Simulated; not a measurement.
**Cl: the effect of functional**

Cl:

```xyz
4
Lattice="3.1025 -2.2196 0.0000 3.1025 2.2196 0.0000 0.0000 0.0000 8.0990" Properties=species:S:1:pos:R:3 pbc="T T T"
Cl    3.1025    0.5771    3.2396
Cl    3.1025    1.6425    7.2891
Cl    3.1025   -0.5771    4.8594
Cl    3.1025   -1.6425    0.8099
```

The cell isn't the ideal one: volume scaled by 0.96.

Alike in all runs:

```yaml
Program: an electronic-structure code
Task: single point
Potentials_or_basis: all-electron LAPW, scalar-relativistic
Basis_error_allowed: 0.002 eV/atom
k_mesh: 7 × 7 × 4
Occupations: fermi-dirac, width 0.05 eV
Spin: no spin polarisation
```

```csv
functional,cutoff,gap on the mesh (eV),pressure (GPa),largest force (eV/Å)
LDA,291 eV (chosen from the basis error),2.49,-1.4,0.35
PBEsol,290 eV (chosen from the basis error),2.58,0.3,0.38
r2SCAN,290 eV (chosen from the basis error),?,?,?
```

Question: What does the run with functional r2SCAN give?

Answer: gap on the mesh 3.04 eV; pressure 0.6 GPa; largest force 0.32 eV/Å.

Caveats: an odd mesh through Γ misses points on the zone boundary, where band edges often lie.

Wall time of the runs with 4 atoms in the input: LDA single point, 16 s; PBEsol single point, 16 s; r2SCAN single point, 20 s. They ran on 2 threads of Arm Neoverse V2. The times give a sense of scale, and aren't a controlled comparison. The hosts were shared with other jobs. The program was a development build.
